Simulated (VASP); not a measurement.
## Li2MnBr4 under changes of volume

One of the cells (24.081 Å³/atom); the others are scaled copies at fixed shape and fractional positions:

```
Br Mn Li
1.0
     3.91125   -5.53996    0.00000
     3.91125    5.53996    0.00000
     0.00000    0.00000    3.88979
Br Mn Li
4 1 2
Direct
  0.24358 0.75642 0.00000
  0.75642 0.24358 0.00000
  0.24095 0.24095 0.50000
  0.75905 0.75905 0.50000
  0.00000 0.00000 0.00000
  0.00000 0.50000 0.50000
  0.50000 0.00000 0.50000
```

The cell comes from a database or a generator and needn't be the stable form of this composition.

```yaml
Program: VASP 6.6.1
Functional: PBE
Potentials_or_basis: VASP PAW PBE potentials, release 64 (Br, Mn_pv, Li_sv)
Cutoff: 520 eV
k_mesh: 4 × 4 × 7
Occupations: fermi-dirac, width 0.05 eV
Spin: collinear spin, ferromagnetic start
Starting_moments: "[0.0, 0.0, 0.0, 0.0, 4.0, 0.0, 0.0] μB"
```

```tsv
volume (Å³/atom)	energy over the lowest point (meV/atom)	gap on the mesh (eV)	largest force (eV/Å)
22.193	17.53	1.47	0.322
22.665	9.56	1.56	0.205
23.137	?	?	?
24.081	0.00	1.76	0.098
24.553	0.81	1.82	0.184
25.026	3.29	1.87	0.264
```

What does the run at 23.137 Å³/atom give?

Energy over the lowest point 4.15 meV/atom; gap on the mesh 1.63 eV; largest force 0.096 eV/Å.

Worked out: A Birch-Murnaghan fit of order 3 (a polynomial in V^(-2/3)) to the other rows has its minimum at 24.10 Å³/atom with B0 = V·E''(V) = 32 GPa and B' = 4.5 at fixed shape and positions, which overstates the stiffness. It gives 4.15 meV/atom at 23.137 Å³/atom, against the run's 4.15. A parabola through the other rows of the gap, of slope 3.55 eV per unit of ln V (its deformation potential) there, gives 1.63 eV, against the run's 1.63.

Energies are extrapolated to zero smearing.

Caveats: the cutoff is under 1.25 times the usual one of these potentials, so pressure, stress and relaxed cells hold a basis-set (Pulay) error; an odd mesh through Γ misses points on the zone boundary, where band edges often lie. Spin-orbit coupling on Br is left out.

Cost: 6 timed runs behind this (PBE equation of state; inputs of 7 atoms) took 2.9 to 4.4 min of wall time each (median 3.2 min), on one MPI rank of Intel Xeon Platinum 8559C (Emerald Rapids). Launch command: `mpirun -np 1 vasp_std > vasp.out`. The hosts were shared, so the times are rough.
